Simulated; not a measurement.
Geometry optimisation: input, command and trajectory.

```yaml
crystal:
  lattice:
    - [4.9521256287, 0.0, 0.0]
    - [0.0, 4.9521256287, 0.0]
    - [0.0, 0.0, 4.9521256287]
  atoms:
    - { symbol: Cs, position: [0.5, 0.5, 0.5] }
    - { symbol: Pb, position: [0.0, 0.0, 0.0] }
    - { symbol: F, position: [0.5, 0.0, 0.0] }
    - { symbol: F, position: [0.0, 0.5, 0.0] }
    - { symbol: F, position: [0.0, 0.0, 0.5] }
basis:
  ecutwfc: 420
kpoints:
  mp_grid: { grid: [6, 6, 6] }
hamiltonian:
  xc: pbe
scf:
  occupations: { method: gaussian, width: 0.02 }
output:
  forces: true
  stress: true
  eigenvalues: true
relax:
  adjacent_minimum: "off"
  f_tol: 0.008
  max_steps: 50
  cell: { stress_tol: 0.08, p_target: -3.0 }
```

```bash
dft run input.yaml --threads 1 --pin off --max-ram 2560MiB --backend cpu --events-out ev --progress --plain --runs-dir out
```

Computed with DFT PBE, scalar-relativistic, plane waves, PAW.

Of 6 frames 6 are shown, positions in Å and forces in eV/Å; the SCF threshold varies from step to step. Steps run on the plane waves of an earlier cell, with a Pulay correction in the pressure. The basis is chosen afresh for the last frame, the zero of the energies, and at times for earlier ones too; energy and pressure step there, also at an unchanged geometry. The relaxation lowers the enthalpy F + PV at the target pressure, so the free energy itself can rise.

```xyz
5
Lattice="4.9521 0.0000 0.0000 0.0000 4.9521 0.0000 0.0000 0.0000 4.9521" Properties=species:S:1:pos:R:3:forces:R:3 pbc="T T T" step=1 free_energy_over_end_meV_per_atom=-21.29 pressure_GPa=-1.02
Cs    2.4761    2.4761    2.4761    0.0000    0.0000    0.0000
Pb    0.0000    0.0000    0.0000    0.0000    0.0000    0.0000
F     2.4761    0.0000    0.0000    0.0000    0.0000    0.0000
F     0.0000    2.4761    0.0000    0.0000    0.0000    0.0000
F     0.0000    0.0000    2.4761    0.0000    0.0000    0.0000
5
Lattice="5.0591 0.0000 0.0000 0.0000 5.0591 0.0000 0.0000 0.0000 5.0591" Properties=species:S:1:pos:R:3:forces:R:3 pbc="T T T" step=2 free_energy_over_end_meV_per_atom=3.40 pressure_GPa=-3.22
Cs    2.5296    2.5296    2.5296    0.0000    0.0000    0.0000
Pb    0.0000    0.0000    0.0000    0.0000    0.0000    0.0000
F     2.5296    0.0000    0.0000    0.0000    0.0000    0.0000
F     0.0000    2.5296    0.0000    0.0000    0.0000    0.0000
F     0.0000    0.0000    2.5296    0.0000    0.0000    0.0000
5
Lattice="5.0480 0.0000 0.0000 0.0000 5.0480 0.0000 0.0000 0.0000 5.0480" Properties=species:S:1:pos:R:3:forces:R:3 pbc="T T T" step=3 free_energy_over_end_meV_per_atom=-0.20 pressure_GPa=-3.01
Cs    2.5240    2.5240    2.5240    0.0000    0.0000    0.0000
Pb    0.0000    0.0000    0.0000    0.0000    0.0000    0.0000
F     2.5240    0.0000    0.0000    0.0000    0.0000    0.0000
F     0.0000    2.5240    0.0000    0.0000    0.0000    0.0000
F     0.0000    0.0000    2.5240    0.0000    0.0000    0.0000
5
Lattice="5.0480 0.0000 0.0000 0.0000 5.0480 0.0000 0.0000 0.0000 5.0480" Properties=species:S:1:pos:R:3:forces:R:3 pbc="T T T" step=4 free_energy_over_end_meV_per_atom=-4.10 pressure_GPa=-2.72
Cs    2.5240    2.5240    2.5240    0.0000    0.0000    0.0000
Pb    0.0000    0.0000    0.0000    0.0000    0.0000    0.0000
F     2.5240    0.0000    0.0000    0.0000    0.0000    0.0000
F     0.0000    2.5240    0.0000    0.0000    0.0000    0.0000
F     0.0000    0.0000    2.5240    0.0000    0.0000    0.0000
5
Lattice="5.0632 0.0000 0.0000 0.0000 5.0632 0.0000 0.0000 0.0000 5.0632" Properties=species:S:1:pos:R:3:forces:R:3 pbc="T T T" step=5 free_energy_over_end_meV_per_atom=0.44 pressure_GPa=-2.95
Cs    2.5316    2.5316    2.5316    0.0000    0.0000    0.0000
Pb    0.0000    0.0000    0.0000    0.0000    0.0000    0.0000
F     2.5316    0.0000    0.0000    0.0000    0.0000    0.0000
F     0.0000    2.5316    0.0000    0.0000    0.0000    0.0000
F     0.0000    0.0000    2.5316    0.0000    0.0000    0.0000
5
Lattice="5.0632 0.0000 0.0000 0.0000 5.0632 0.0000 0.0000 0.0000 5.0632" Properties=species:S:1:pos:R:3:forces:R:3 pbc="T T T" step=6 free_energy_over_end_meV_per_atom=0.00 pressure_GPa=-2.94
Cs    2.5316    2.5316    2.5316    0.0000    0.0000    0.0000
Pb    0.0000    0.0000    0.0000    0.0000    0.0000    0.0000
F     2.5316    0.0000    0.0000    0.0000    0.0000    0.0000
F     0.0000    2.5316    0.0000    0.0000    0.0000    0.0000
F     0.0000    0.0000    2.5316    0.0000    0.0000    0.0000
```

It took 29 s on 1 thread of Arm Neoverse V1 (shared host), peak memory 0.41 GiB.

Spin–orbit coupling is left out, which can shift energies with elements as heavy as these.